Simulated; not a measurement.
## Density of states of TaNi3

```
Ta Ni
1.0
    -1.81350    1.81350    3.72750
     1.81350   -1.81350    3.72750
     1.81350    1.81350   -3.72750
Ta Ni
1 3
Direct
  0.00000 0.00000 0.00000
  0.75000 0.25000 0.50000
  0.25000 0.75000 0.50000
  0.50000 0.50000 0.00000
```

Conventional cell: a = 3.627 Å, b = 3.627 Å, c = 7.455 Å, α = 90.00°, β = 90.00°, γ = 90.00°. Ta (atom 1) is surrounded by 12 Ni at 2.56 to 2.60 Å. Around Ni (atom 2) lie 8 Ni at 2.56 to 2.60 Å and 4 Ta at 2.60 Å. Around Ni (atom 4) lie 4 Ta at 2.56 Å and 8 Ni at 2.60 Å.

The cell is COD entry 1522612, as deposited and not checked against the literature; nothing was relaxed.

Spin–orbit coupling is left out, though it moves levels of the heavy atoms by tenths of an eV or more.

Level of theory: DFT, PBE, all-electron LAPW, scalar-relativistic.

Sampling and basis: a Γ-centred 13×13×13 k mesh, Fermi–Dirac smearing of 0.05 eV, basis error target 0.5 meV/atom, spin-polarised from start moments Ni2 1.5, Ni3 1.5, Ni4 1.5 μB (the moments died away, and the run ended non-magnetic).

States per eV and cell, averaged over 0.4 eV, from -9.0 to 6.0 eV, with energies (bin centres) from the Fermi level; empty bins are left out. The partial columns, the largest 3 alone, are projections on Löwdin-orthogonalised atomic shells (those that the program's projection atoms carry: the occupied ones and, for some elements, an empty d or f shell; other empty shells have no column), summed over atoms of an element. Weights on diffuse s and p shells depend on that basis and aren't pure angular character.

```
E (eV)  total  Ni 3d  Ta 5d  Ni 4s
  -8.9   0.11   0.00   0.00   0.07
  -8.5   0.20   0.00   0.00   0.12
  -8.1   0.27   0.00   0.00   0.17
  -7.7   0.34   0.00   0.01   0.21
  -7.3   0.42   0.01   0.02   0.25
  -6.9   0.51   0.02   0.03   0.29
  -6.5   0.62   0.03   0.06   0.33
  -6.1   0.77   0.06   0.10   0.38
  -5.7   0.94   0.11   0.16   0.44
  -5.3   1.34   0.33   0.37   0.52
  -4.9   3.06   1.04   0.90   0.96
  -4.5   3.41   1.53   0.99   0.64
  -4.1   3.93   2.31   1.00   0.34
  -3.7   5.73   4.14   1.10   0.20
  -3.3   6.25   4.82   1.11   0.12
  -2.9   6.39   5.32   0.73   0.09
  -2.5   8.91   7.69   0.66   0.21
  -2.1  11.08   9.80   0.62   0.28
  -1.7  10.28   9.05   0.73   0.20
  -1.3   9.90   8.78   0.69   0.14
  -0.9   7.40   6.61   0.43   0.16
  -0.5   4.33   3.69   0.29   0.19
  -0.1   1.70   0.92   0.45   0.10
   0.3   1.40   0.62   0.51   0.08
   0.7   3.79   1.67   1.53   0.36
   1.1   2.50   1.04   1.18   0.14
   1.5   2.70   1.03   1.47   0.08
   1.9   4.01   1.25   2.44   0.12
   2.3   2.57   0.71   1.52   0.08
   2.7   1.58   0.33   0.85   0.11
   3.1   2.98   0.49   1.57   0.33
   3.5   2.01   0.29   0.72   0.39
   3.9   1.34   0.16   0.31   0.32
   4.3   0.82   0.08   0.20   0.19
   4.7   0.68   0.07   0.18   0.13
   5.1   0.85   0.08   0.21   0.16
   5.5   0.89   0.07   0.18   0.18
   5.9   0.74   0.05   0.11   0.13
```

Which of the resolved shells contributes most within 0.3 eV of the Fermi level?

Ni 3d, with 52 % of all states there; Ta 5d follows with 28 %.

Where is the centre of the filled Ni 3d states between -14 eV and the top of the filled states?

-2.20 eV from the Fermi level.

Run time: the run behind this (4 atoms in its input) took 14 min of wall time on one thread of Arm Neoverse V2, with a peak memory of 3 GiB. The command was `dft run input.yaml --threads 1 --pin off --max-ram 6144MiB --backend cpu --events-out ev --progress --plain --runs-dir out`. The host was shared with other jobs. The program was a development build.
